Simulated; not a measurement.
# NaScO$_{2}$, one cell by several methods

```
Na Sc O
1.0
     1.58129    0.91296    5.38931
    -1.58129    0.91296    5.38931
     0.00000   -1.82592    5.38931
Na Sc O
1 1 2
Cartesian
  0.0000 0.0000 8.0840
  0.0000 0.0000 0.0000
  0.0000 0.0000 11.8893
  0.0000 0.0000 4.2787
```

Atoms are numbered in the order listed.

The conventional cell has a = 3.163 Å, b = 3.163 Å, c = 16.168 Å, α = 90.00°, β = 90.00°, γ = 120.00°. Na (atom 1) is surrounded by 6 O at 2.42 Å. Around Sc (atom 2) lie 6 O at 2.14 Å. O (atom 3) is surrounded by 3 Sc at 2.14 Å and 3 Na at 2.42 Å.

Structure from Materials Project entry mp-7914 (possibly hypothetical), not relaxed further.

Methods: DFT, r2SCAN, PAW with the program's default frozen-core files, scalar-relativistic; DFT, r2SCAN, all-electron PAW with datasets made for the crystal, scalar-relativistic; DFT, r2SCAN, all-electron LAPW, scalar-relativistic.

For PAW: a Γ-centred 10×10×10 k mesh, Fermi–Dirac smearing of 0.02 eV, cutoff 500 eV, no spin polarisation; the PAW files were made with PBE, and the program remakes their frozen cores for this functional. The crystal-made all-electron datasets (AE datasets) take a cutoff of 380 eV at this cell. LAPW targets a basis error of 0.5 meV/atom. The runs share mesh, smearing and spin set-up. Plane-wave (PAW) pressures include the program's estimate of the Pulay term.

Stress and pressure are positive in compression.

```tsv
quantity	PAW	AE datasets	LAPW
pressure (GPa)	-0.92	-0.99	-1.00
stress xx (GPa)	?	-1.13	-1.14
stress zz (GPa)	?	-0.69	-0.70
force on O3, z (eV/Å)	?	-0.159	-0.160
```

Problem. Fill in "PAW" for the row "stress zz (GPa)".

Solution. -0.64.

Problem. What belongs in the row "force on O3, z (eV/Å)", column "PAW"?

Solution. -0.154.

Problem. What belongs in the row "stress xx (GPa)", column "PAW"?

Solution. -1.06.

Timing: 3 timed runs behind this (inputs of 4 atoms) took 36 to 78 s of wall time each, on one thread (processor not recorded). The program was a development build.
